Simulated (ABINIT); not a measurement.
LuN:

```
CELL_PARAMETERS angstrom
0.00000 2.38300 2.38300
2.38300 0.00000 2.38300
2.38300 2.38300 0.00000
ATOMIC_POSITIONS crystal
Lu 0.00000 0.00000 0.00000
N 0.50000 0.50000 0.50000
```

| Property | Result |
| --- | --- |
| Program | ABINIT 10.8.3 (patched build) |
| Task | relaxation of cell and atoms |
| Functional | LDA |
| Potentials or basis | JTH PAW LDA v2.0 |
| Cutoff | 707 eV |
| k mesh | 8 × 8 × 8 |
| Occupations | fermi-dirac, width 0.05 eV |
| Spin | no spin polarisation |

At the start: pressure -9.0 GPa; volume 13.53 Å³/atom.

Task: Where does the relaxation end?

Result: Over 4 steps the energy falls by 19.1 meV/atom and the volume is 12.88 Å³/atom (-4.8 %); space group Fm-3m (No. 225, to 0.05 Å).

The path:
```
step  energy change (eV)  largest force (eV/Å)  pressure (GPa)  volume (Å³)
   1              0.0000                0.0000           -8.98        27.06
   2             -0.0306                0.0000           -4.22        26.33
   3             -0.0382                0.0000            0.30        25.72
   4             -0.0383                0.0000            0.00        25.76
```

Final structure:
```
CELL_PARAMETERS angstrom
0.00000 2.34400 2.34400
2.34400 0.00000 2.34400
2.34400 2.34400 0.00000
ATOMIC_POSITIONS crystal
Lu 0.00000 0.00000 0.00000
N 0.50000 0.50000 0.50000
```

Run time: the LDA cell relaxation behind this (2 atoms in its input) took 6.3 min on one thread of Arm Neoverse V1. Launch command: `abinit run.abi > log 2>&1`. The host was shared with other jobs.
